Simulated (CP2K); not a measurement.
Runs of CP2K 2026.2 on TbO2. It takes space group Fm-3m (No. 225, cubic). The conventional cell has a = 5.220 Å, b = 5.220 Å, c = 5.220 Å, α = 90.00°, β = 90.00°, γ = 90.00°. Around Tb (site symmetry m-3m) lie 8 O at 2.26 Å. Around O (site symmetry -43m) lie 4 Tb at 2.26 Å. 

```tsv
level	potentials or basis	smearing	NGRIDS	points a segment of the path (NPOINTS)	bands added on the path	CUTOFF of the grids	pressure (GPa)	moment (μB)
r2SCAN	POTENTIAL_UZH Tb GTH-SCAN-q19, O GTH-SCAN-q6; DZVP-MOLOPT-SR-GTH, DZVP-MOLOPT-SCAN-GTH basis	fermi-dirac 0.1 eV	5	8	6	850 Ry	(a)	7.00
PBEsol	GTH_POTENTIALS Tb GTH-PBE-q19; POTENTIAL_UZH O GTH-PBE-q6; DZVP-MOLOPT-SR-GTH, DZVP-MOLOPT-PBE-GTH basis	fermi-dirac 0.1 eV	4	10	4	600 Ry	-1.8	7.00
LDA	GTH_POTENTIALS Tb GTH-PADE-q19, O GTH-PADE-q6; DZVP-MOLOPT-SR-GTH, DZVP-MOLOPT-PBE-GTH basis	fermi-dirac 0.05 eV	4	10	6	600 Ry	-9.2	7.00
LDA	GTH_POTENTIALS Tb GTH-PADE-q19, O GTH-PADE-q6; DZVP-MOLOPT-SR-GTH, DZVP-MOLOPT-PBE-GTH basis	fermi-dirac 0.0259 eV	4	8	6	600 Ry	-9.2	7.00
```

Alike in all rows: task band structure; spin collinear, ferromagnetic start; cell as given; k mesh 9 × 9 × 9.

**Question.** Estimate the missing entries.

**Answer.** (a) -2.0.

Caveats: the magnetic or orbital state may not be the lowest; the basis of atomic orbitals isn't converged, which shifts pressures, moduli and gaps; the potentials were made for another functional, which shifts forces and pressure (some runs).

Wall time of the runs with 3 atoms in the input: LDA band structure (2 runs), 13 to 23 min each; PBEsol band structure, 23 min; r2SCAN band structure, 32 min. They ran on 4 threads of Arm Neoverse N1 or Arm Neoverse V1. Launch command: `OMP_NUM_THREADS=4 cp2k.psmp -i tbo2_bands.inp -o tbo2_bands.out`. This isn't a like-for-like benchmark. The hosts were shared, so the times are rough.
